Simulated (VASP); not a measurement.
The system is BiTeI.

```
CELL_PARAMETERS angstrom
4.39569 0.00000 0.00000
-2.19784 3.80678 0.00000
0.00000 0.00000 7.22272
ATOMIC_POSITIONS crystal
Bi 0.00000 0.00000 0.92134
Te 0.66667 0.33333 0.68688
I 0.33333 0.66667 0.21109
```

The cell is a database's computed one.

- Program: VASP 6.6.1
- Task: relaxation of cell and atoms
- Functional: PBEsol
- Potentials or basis: VASP PAW PBE potentials, release 64 (Bi_d, Te, I)
- Cutoff: 600 eV
- k mesh: 9 × 9 × 4
- Occupations: gaussian, width 0.03 eV
- Spin: no spin polarisation

At the start: pressure -1.2 GPa; volume 40.29 Å³/atom.

Question: How do energy, volume and symmetry change on relaxing?

Answer: Over 17 steps the energy falls by 9.0 meV/atom and the volume is 37.28 Å³/atom (-7.5 %); space group P3m1 (No. 156, to 0.05 Å).

Step by step:
```csv
step,energy change (eV),largest force (eV/Å),pressure (GPa),volume (Å³)
1,0.0000,0.1380,-1.18,120.86
2,-0.0123,0.2940,0.51,115.75
3,-0.0146,0.1887,-0.02,117.16
4,-0.0167,0.1227,-0.01,116.77
5,-0.0177,0.1131,-0.02,116.23
6,-0.0188,0.0968,-0.08,115.95
7,-0.0216,0.0613,-0.12,115.11
8,-0.0237,0.0767,-0.23,113.45
9,-0.0246,0.0460,-0.12,112.92
10,-0.0252,0.0276,0.00,112.40
11,-0.0252,0.0558,0.26,111.38
12,-0.0253,0.0324,0.12,111.90
13,-0.0259,0.0262,0.10,111.91
14,-0.0269,0.0133,0.01,111.92
15,-0.0270,0.0115,-0.02,111.92
16,-0.0270,0.0114,-0.02,111.92
17,-0.0270,0.0056,-0.01,111.85
```

Final structure:
```
Bi Te I
1.0
     4.33533    0.00000    0.00000
    -2.16766    3.75450    0.00000
     0.00000    0.00000    6.87155
Bi Te I
1 1 1
Direct
  0.00000 0.00000 0.92159
  0.66667 0.33333 0.67304
  0.33333 0.66667 0.22466
```

Caveat: the PAW data sets were made with another functional, which shifts forces and pressure a little; this functional lacks dispersion, which binds the layers, so the pressure and a relaxed spacing across them are unreliable.

The PBEsol cell relaxation behind this (3 atoms in its input) took 7.1 min (wall time) on one MPI rank of Intel Xeon 6975P-C (Granite Rapids). The command was `mpirun -np 1 vasp_std > vasp.out`. The host was shared with other jobs, which can slow a run.
